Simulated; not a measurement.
In2Au:

```
Au In
1.0
     0.00000    3.25100    3.25100
     3.25100    0.00000    3.25100
     3.25100    3.25100    0.00000
Au In
1 2
Direct
  0.00000 0.00000 0.00000
  0.75000 0.75000 0.75000
  0.25000 0.25000 0.25000
```

| Quantity | Value |
| --- | --- |
| Program | unnamed code |
| Task | single point |
| Functional | PBE |
| Potentials or basis | built-in PAW |
| Cutoff | 420 eV (not typed: the program's choice for these potentials) |
| k mesh | 7 × 7 × 7 |
| Occupations | fermi-dirac, width 0.05 eV |
| Spin | no spin polarisation |

On this cell: pressure 6.0 GPa; largest force zero by symmetry; band gap on the k mesh none (metal or under the smearing width).

The same run follows on a disturbed copy (atoms moved at random, drawn with an rms of 0.05 Å):

```
CELL_PARAMETERS angstrom
0.00000 3.25100 3.25100
3.25100 0.00000 3.25100
3.25100 3.25100 0.00000
ATOMIC_POSITIONS crystal
Au 0.00389 0.00091 0.00523
In 0.74586 0.76692 0.74281
In 0.24729 0.24960 0.23844
```

**Question.** What does the disturbed cell give?

**Answer.** The energy (extrapolated to zero smearing) moves by +10.9 meV/atom; pressure 6.4 GPa; largest force 0.547 eV/Å; band gap on the k mesh none (metal or under the smearing width).

Forces in eV/Å, atoms in the order of the input:
```
Au  -0.212 -0.500 -0.071
In  -0.128  0.199 -0.160
In   0.340  0.301  0.231
```

Stress tensor (GPa, compression positive):
```
6.45 0.85 0.17
0.85 6.20 1.00
0.17 1.00 6.43
```

Time and hardware: of two timed runs behind this (PBE single point; inputs of 3 atoms), the shorter needed 3.6 s of wall time and the longer 41 s, on one thread of Intel Xeon at 2.3 GHz. Launch command: `dft run input.yaml --threads 1 --pin off --max-ram 3584MiB --backend cpu --events-out ev --progress --plain --runs-dir out`. The hosts were shared, and the program was a development build.
